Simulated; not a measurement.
## 33S NMR of the central transition in KNaSO4

Cell: a computed structure from the Materials Project (it need not be an observed phase), taken as it stands.

Space group P-3m1 (No. 164); a = 5.6838, c = 7.2596 Å, γ = 120.00°.

| site | Wyckoff | site symmetry | x | y | z |
| --- | --- | --- | --- | --- | --- |
| K | 2d | 3m. | 0.3333 | 0.6667 | 0.6643 |
| Na3 | 1b | -3m. | 0.0000 | 0.0000 | 0.5000 |
| Na4 | 1a | -3m. | 0.0000 | 0.0000 | 0.0000 |
| S | 2d | 3m. | 0.3333 | 0.6667 | 0.2155 |
| O7 | 6i | .m. | 0.8099 | 0.6198 | 0.7114 |
| O11 | 2d | 3m. | 0.6667 | 0.3333 | 0.9862 |

One atom of each set is listed.

All values are calculated (DFT, r2SCAN, plane waves and PAW, scalar-relativistic, 500 eV cutoff, Γ-centred 4×4×3 k-points, Fermi–Dirac smearing 0.02 eV), not measured.

33S has I = 3/2 and Q = -69.40 mb (Pyykkö 2018); at 35.2 T its Larmor frequency is ν₀ = 115.2 MHz. Only the quadrupole interaction is simulated: positions count from each site's isotropic chemical shift, and J coupling is left out, as are shift anisotropy and dipolar coupling, which fast spinning averages.

(1) Simulate the second-order pattern (fast magic-angle spinning, Gaussian broadening 0.1 kHz) of site S (4 O at 1.46–1.51 Å).

Answers

(1) The calculation gives C_Q = 3.11 MHz and η = 0.00, so ν_Q = 1.56 MHz and the centre of gravity lies at -18.3 ppm (-2.10 kHz).

| offset (kHz) | height |
| --- | --- |
| -5.484 | 0 |
| -5.356 | 0 |
| -5.227 | 3 |
| -5.098 | 4 |
| -4.969 | 4 |
| -4.840 | 4 |
| -4.711 | 4 |
| -4.583 | 5 |
| -4.454 | 5 |
| -4.325 | 5 |
| -4.196 | 5 |
| -4.067 | 5 |
| -3.939 | 5 |
| -3.810 | 5 |
| -3.681 | 5 |
| -3.552 | 6 |
| -3.423 | 7 |
| -3.294 | 69 |
| -3.166 | 68 |
| -3.037 | 47 |
| -2.908 | 40 |
| -2.779 | 35 |
| -2.650 | 34 |
| -2.521 | 32 |
| -2.393 | 32 |
| -2.264 | 31 |
| -2.135 | 31 |
| -2.006 | 31 |
| -1.877 | 32 |
| -1.749 | 33 |
| -1.620 | 34 |
| -1.491 | 36 |
| -1.362 | 38 |
| -1.233 | 42 |
| -1.104 | 48 |
| -0.976 | 60 |
| -0.847 | 100 |
| -0.718 | 66 |
| -0.589 | 0 |
| -0.460 | 0 |

An axis of threefold or higher order runs through S, so V_zz lies along it and η is zero.

The largest force is 0.5 eV/Å, so the atoms aren't at the calculated equilibrium and relaxing them would move these values.

The run took 13 s of wall time (13 s of CPU time) and 1 GiB at its peak, on 1 thread of Intel Xeon 6975P-C (Granite Rapids) (x86_64; 48 cores open to the job, memory cap 2.5 GiB, no GPU), a shared host with a load of 0.5 a core.
